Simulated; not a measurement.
# Molecular dynamics of AlH3O3

input.yaml

```yaml
accuracy: low
crystal:
  lattice:
    - [5.078031, 0.0, 0.0]
    - [0.0, 5.135686, 0.0]
    - [0.0, 0.0, 7.250552]
  atoms:
    - { symbol: Al, position: [0.247839, 3.2e-05, 0.49966] }
    - { symbol: Al, position: [0.252161, 0.999968, 0.99966] }
    - { symbol: Al, position: [0.747839, 0.499968, 0.50034] }
    - { symbol: Al, position: [0.752161, 0.500032, 0.00034] }
    - { symbol: H, position: [0.029635, 0.204931, 0.752978] }
    - { symbol: H, position: [0.081891, 0.332843, 0.295135] }
    - { symbol: H, position: [0.216126, 0.460991, 0.020693] }
    - { symbol: H, position: [0.283874, 0.539009, 0.520693] }
    - { symbol: H, position: [0.418109, 0.667157, 0.795135] }
    - { symbol: H, position: [0.470365, 0.795069, 0.252978] }
    - { symbol: H, position: [0.529635, 0.295069, 0.247022] }
    - { symbol: H, position: [0.581891, 0.167157, 0.704865] }
    - { symbol: H, position: [0.716126, 0.039009, 0.979307] }
    - { symbol: H, position: [0.783874, 0.960991, 0.479307] }
    - { symbol: H, position: [0.918109, 0.832843, 0.204865] }
    - { symbol: H, position: [0.970365, 0.704931, 0.747022] }
    - { symbol: O, position: [0.073916, 0.319955, 0.433018] }
    - { symbol: O, position: [0.08761, 0.323664, 0.060409] }
    - { symbol: O, position: [0.129265, 0.037967, 0.75014] }
    - { symbol: O, position: [0.370735, 0.962033, 0.25014] }
    - { symbol: O, position: [0.41239, 0.676336, 0.560409] }
    - { symbol: O, position: [0.426084, 0.680045, 0.933018] }
    - { symbol: O, position: [0.573916, 0.180045, 0.566982] }
    - { symbol: O, position: [0.58761, 0.176336, 0.939591] }
    - { symbol: O, position: [0.629265, 0.462033, 0.24986] }
    - { symbol: O, position: [0.870735, 0.537967, 0.74986] }
    - { symbol: O, position: [0.91239, 0.823664, 0.439591] }
    - { symbol: O, position: [0.926084, 0.819955, 0.066982] }
basis:
  ecutwfc: 420.0
kpoints:
  mp_grid: { grid: [2, 2, 1] }
hamiltonian:
  xc: pbe
scf:
  occupations: { method: fermi_dirac, width: 0.05 }
  lower_state_search: "off"
md:
  timestep: 0.5
  n_steps: 330
  ensemble: nvt_langevin
  temperature: 1200.0
  initial_velocities: maxwell_boltzmann
  seed: 19967
  friction: 0.05
```

Run as:

```bash
$ dft run input.yaml --threads 1 --pin off --max-ram 3072MiB --backend cpu --events-out ev --progress --plain --runs-dir out
```

It starts from an unrelaxed structure (largest force component 0.33 eV/Å).

Output, in part (step lines):

```
md step     0: t =     0.00 fs  T =  1157.1 K  F+E_penalty+E_count = -9168.34109858 eV  E_kin = 4.188024 eV  (7 SCF iters)
md step     1: t =     0.50 fs  T =  1105.1 K  F+E_penalty+E_count = -9168.23668767 eV  E_kin = 3.999711 eV  (8 SCF iters)
md step     2: t =     1.00 fs  T =  1150.8 K  F+E_penalty+E_count = -9167.98073004 eV  E_kin = 4.165170 eV  (8 SCF iters)
md step     3: t =     1.50 fs  T =  1180.7 K  F+E_penalty+E_count = -9167.61145795 eV  E_kin = 4.273363 eV  (8 SCF iters)
md step     4: t =     2.00 fs  T =  1129.5 K  F+E_penalty+E_count = -9167.21908959 eV  E_kin = 4.088080 eV  (8 SCF iters)
md step     5: t =     2.50 fs  T =  1057.4 K  F+E_penalty+E_count = -9166.90716020 eV  E_kin = 3.827144 eV  (6 SCF iters)
md step     6: t =     3.00 fs  T =   985.9 K  F+E_penalty+E_count = -9166.70503095 eV  E_kin = 3.568228 eV  (6 SCF iters)
md step     7: t =     3.50 fs  T =   897.5 K  F+E_penalty+E_count = -9166.60724451 eV  E_kin = 3.248446 eV  (6 SCF iters)
[... lines left out ...]
md step   330: t =   165.00 fs  T =  1223.4 K  F+E_penalty+E_count = -9164.56656331 eV  E_kin = 4.427861 eV  (8 SCF iters)
```

The steps, from the saved trajectory:

```json
{"time (fs)": "0.0", "T (K)": "1157", "potential energy less start (eV)": "0.000"}
{"time (fs)": "5.5", "T (K)": "791", "potential energy less start (eV)": "1.834"}
{"time (fs)": "11.0", "T (K)": "543", "potential energy less start (eV)": "1.958"}
{"time (fs)": "16.5", "T (K)": "1028", "potential energy less start (eV)": "1.941"}
{"time (fs)": "22.0", "T (K)": "991", "potential energy less start (eV)": "2.661"}
{"time (fs)": "27.5", "T (K)": "1138", "potential energy less start (eV)": "2.878"}
{"time (fs)": "33.0", "T (K)": "955", "potential energy less start (eV)": "3.965"}
{"time (fs)": "38.5", "T (K)": "801", "potential energy less start (eV)": "4.213"}
{"time (fs)": "44.0", "T (K)": "1344", "potential energy less start (eV)": "3.592"}
{"time (fs)": "49.5", "T (K)": "1303", "potential energy less start (eV)": "4.583"}
{"time (fs)": "55.0", "T (K)": "1235", "potential energy less start (eV)": "5.148"}
{"time (fs)": "60.5", "T (K)": "1360", "potential energy less start (eV)": "4.042"}
{"time (fs)": "66.0", "T (K)": "1146", "potential energy less start (eV)": "4.735"}
{"time (fs)": "71.5", "T (K)": "1230", "potential energy less start (eV)": "4.607"}
{"time (fs)": "77.0", "T (K)": "1019", "potential energy less start (eV)": "5.486"}
{"time (fs)": "82.5", "T (K)": "1359", "potential energy less start (eV)": "5.145"}
{"time (fs)": "88.0", "T (K)": "1304", "potential energy less start (eV)": "4.648"}
{"time (fs)": "93.5", "T (K)": "1318", "potential energy less start (eV)": "4.378"}
{"time (fs)": "99.0", "T (K)": "1217", "potential energy less start (eV)": "4.867"}
{"time (fs)": "104.5", "T (K)": "1256", "potential energy less start (eV)": "5.038"}
{"time (fs)": "110.0", "T (K)": "1104", "potential energy less start (eV)": "5.529"}
{"time (fs)": "115.5", "T (K)": "1338", "potential energy less start (eV)": "4.014"}
{"time (fs)": "121.0", "T (K)": "1250", "potential energy less start (eV)": "4.250"}
{"time (fs)": "126.5", "T (K)": "1260", "potential energy less start (eV)": "4.048"}
{"time (fs)": "132.0", "T (K)": "1082", "potential energy less start (eV)": "4.645"}
{"time (fs)": "137.5", "T (K)": "1182", "potential energy less start (eV)": "4.087"}
{"time (fs)": "143.0", "T (K)": "1066", "potential energy less start (eV)": "4.190"}
{"time (fs)": "148.5", "T (K)": "1035", "potential energy less start (eV)": "5.668"}
{"time (fs)": "154.0", "T (K)": "1068", "potential energy less start (eV)": "4.506"}
{"time (fs)": "159.5", "T (K)": "1186", "potential energy less start (eV)": "4.159"}
{"time (fs)": "165.0", "T (K)": "1223", "potential energy less start (eV)": "3.775"}
```

All steps were run. A run of 0.17 ps of so small a system gives no equilibrium averages. Limits of this set-up: coarse k mesh, low accuracy level.

Mean squared displacements from the first frame to the last, about the centre of mass: Al 0.01 Å², H 0.14 Å², O 0.04 Å².

Last frame:

```xyz
28
Lattice="5.0780 0.0000 0.0000 0.0000 5.1357 0.0000 0.0000 0.0000 7.2506" Properties=species:S:1:pos:R:3
Al 0.939 0.120 3.756
Al 1.124 5.267 7.417
Al 3.468 2.690 3.841
Al 3.689 2.648 0.216
H -0.427 0.807 5.736
H 0.086 1.983 2.464
H 0.863 2.056 1.050
H 1.047 2.751 3.823
H 1.917 3.552 5.973
H 2.032 4.226 2.013
H 2.797 1.326 2.290
H 2.544 0.723 5.400
H 3.290 0.291 7.248
H 3.774 5.126 3.757
H 4.477 4.442 1.809
H 4.273 3.898 5.704
O 0.246 1.891 3.433
O 0.115 1.726 0.594
O 0.307 0.137 5.545
O 1.612 5.168 1.898
O 1.800 3.607 4.071
O 1.998 3.782 6.897
O 2.593 1.067 4.475
O 2.763 0.993 7.017
O 3.279 2.292 2.114
O 3.977 2.917 5.662
O 4.352 4.495 3.389
O 4.513 4.286 0.831
```

Run time: 6.9 min on 1 thread of Intel(R) Xeon(R) 6975P-C (Granite Rapids), with other jobs on the host, peak memory 0.54 GiB.
